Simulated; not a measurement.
Wanted: the native input for a run.

```yaml
Task: single point
Functional: HSE06
Potentials_or_basis: all-electron PAW datasets made for the crystal
Cutoff: 290 eV (chosen from the basis error)
k_mesh: 6 × 6 × 6
Occupations: fermi-dirac, width 0.05 eV
Spin: no spin polarisation
```

Crystal: LaP.

```
La P
1.0
     0.00000    3.01250    3.01250
     3.01250    0.00000    3.01250
     3.01250    3.01250    0.00000
La P
1 1
Direct
  0.00000 0.00000 0.00000
  0.50000 0.50000 0.50000
```

The input as run:

input.yaml

```yaml
crystal:
  lattice:
    - [0.0, 3.0125, 3.0125]
    - [3.0125, 0.0, 3.0125]
    - [3.0125, 3.0125, 0.0]
  atoms:
    - { symbol: La, position: [0.0, 0.0, 0.0] }
    - { symbol: P, position: [0.5, 0.5, 0.5] }
kpoints:
  mp_grid: { grid: [6, 6, 6] }
scf:
  occupations: { method: fermi_dirac, width: 0.05 }
hamiltonian:
  xc: hse06
  pseudopotentials: { kind: all_electron, datasets: crystal }
output:
  forces: true
  stress: true
```

Potentials or basis: all-electron PAW datasets made for the crystal.

The run is started by

```sh
$ dft run input.yaml --threads 2 --pin off --max-ram 8192MiB --backend cpu --events-out ev --progress --plain --runs-dir out
```

Results of the run:

The pressure is 1.0 GPa and the band gap on the k mesh is 0.08 eV, indirect (least direct gap 0.44 eV).

Caveat: the program warned that the printed levels may be off, so bands, gaps and densities of states are rough; spin-orbit coupling is left out, which moves the levels of the heavy elements.

Run time: 90 s on 2 threads of Arm Neoverse V2 (shared host), peak memory 0.97 GiB.
